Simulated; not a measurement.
**LiC: all-electron results**

```yaml
crystal:
  lattice:
    - [-1.79576, 2.40099, 2.66538]
    - [1.79576, -2.40099, 2.66538]
    - [1.79576, 2.40099, -2.66538]
  atoms:
    - { symbol: Li, position: [0.73931, 0.23931, 0.50000] }
    - { symbol: Li, position: [0.26069, 0.76069, 0.50000] }
    - { symbol: C, position: [0.86974, 0.00000, 0.86974] }
    - { symbol: C, position: [0.13026, 0.00000, 0.13026] }
```

Atom numbers follow the list: Li1, Li2, C3, C4.

Structure from Materials Project entry mp-1378 (possibly hypothetical), not relaxed further.

The calculation used DFT, r2SCAN, all-electron LAPW, scalar-relativistic.

Sampling and basis: a Γ-centred 10×10×10 k mesh, Fermi–Dirac smearing of 0.02 eV, basis error target 1 meV/atom, no spin polarisation.

| Property | Result |
| --- | --- |
| Pressure at this cell | 0.39 GPa |
| Band gap | 3.72 eV |
| Stress xx, yy, zz (compression positive) | 0.58, 0.01, 0.60 GPa |
| Largest force | 0.00387 Ha/bohr on C3 |
| Smallest direct gap on the path | 3.93 eV |
| Löwdin charges (with 0.11 e of the cell spilling out of the atomic basis, so their sizes and signs hang on that basis) | Li1 0.70, C3 -0.65 e |
| Volume per atom | 77.6 bohr³ |

The run behind this (4 atoms in its input) needed 1.7 min of wall time on one thread (processor not recorded). The program was a development build.
